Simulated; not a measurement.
# Structures of V$_{3}$As: which is lowest?

Plane-wave DFT with scalar-relativistic PAW potentials, cutoff 420 eV, Γ-centred meshes chosen by cell and gap, Gaussian smearing with energies taken to zero width. Every cell was relaxed (cell and atoms) in a run of its own, within the symmetry of its start. Functional: PBE.

Relaxed structures (starts from databases or built by putting these elements on another compound's sites):
A. Pm-3n, 8 atoms in the computed cell, a = 4.730 Å; sites (symmetry × multiplicity) V -4m.2 × 6, As m-3. × 2; start: database
B. P6_3/mmc, 8 atoms in the computed cell, a = 5.300 Å, c = 4.464 Å; sites (symmetry × multiplicity) V mm2 × 6, As -6m2 × 2; start: built
C. Fm-3m, 4 atoms in the computed cell, a = 5.971 Å; sites (symmetry × multiplicity) V -43m × 8 + m-3m × 4, As m-3m × 4; start: built

Problem. Rank them by energy. Could pressure change the order?

Solution.
| structure | group | E − E(lowest) (meV/atom) | V (Å³/atom) | gap on mesh (eV) |
| --- | --- | --- | --- | --- |
| A | Pm-3n | 0.0 | 13.23 | 0.00 |
| B | P6_3/mmc | 191 | 13.58 | 0.00 |
| C | Fm-3m | 302 | 13.31 | 0.00 |

A is lowest, 191 meV/atom under B. The lowest is also the densest of these, so pressure wouldn't bring one of the others in at first order. Other structures may lie lower than all of these, and vibrations aren't counted.

Cost: 3 timed runs behind this (PBE cell relaxation; inputs of 4 to 8 atoms) took 6.9 to 42 s of wall time each, on 1 to 2 threads of AMD EPYC 9B45 (Zen 5) or Arm Neoverse V1. Launch command of the longest: `dft run input.yaml --threads 1 --pin off --max-ram 2560MiB --backend cpu --events-out ev --progress --plain --runs-dir out`. The hosts were shared, so the times are rough. The program was a development build.
